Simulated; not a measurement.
# Structures of V5Si3: which is lowest?

Plane-wave DFT with scalar-relativistic PAW potentials, cutoff 420 eV, Γ-centred meshes chosen by cell and gap, Gaussian smearing with energies taken to zero width. Every cell was relaxed (cell and atoms) in a run of its own, within the symmetry of its start. Functional: PBE.

Relaxed structures (starts from databases or built by putting these elements on another compound's sites):
A. I4/mcm, 16 atoms in the computed cell, a = 9.396 Å, c = 4.729 Å; sites (symmetry × multiplicity) V -42m × 4 + m.. × 16, Si 422 × 4 + m.2m × 8; start: database
B. P6_3/mcm, 16 atoms in the computed cell, a = 7.117 Å, c = 4.832 Å; sites (symmetry × multiplicity) V 3.2 × 4 + m2m × 6, Si m2m × 6; start: database

Task: Rank them by energy. Could pressure change the order?

Result:
| structure | group | E − E(lowest) (meV/atom) | V (Å³/atom) | gap on mesh (eV) |
| --- | --- | --- | --- | --- |
| A | I4/mcm | 0.0 | 13.05 | 0.00 |
| B | P6_3/mcm | 54 | 13.25 | 0.00 |

A is lowest, 54 meV/atom under B. The lowest is also the densest of these, so pressure wouldn't bring one of the others in at first order. Other structures may lie lower than all of these, and vibrations aren't counted.

Cost: of two timed runs behind this (PBE cell relaxation; inputs of 16 atoms), the shorter needed 76 s of wall time and the longer 4.8 min, on 1 to 4 threads of AMD EPYC 7B13 (Zen 3) or Intel Xeon 6975P-C (Granite Rapids). The hosts were shared with other jobs. The program was a development build.
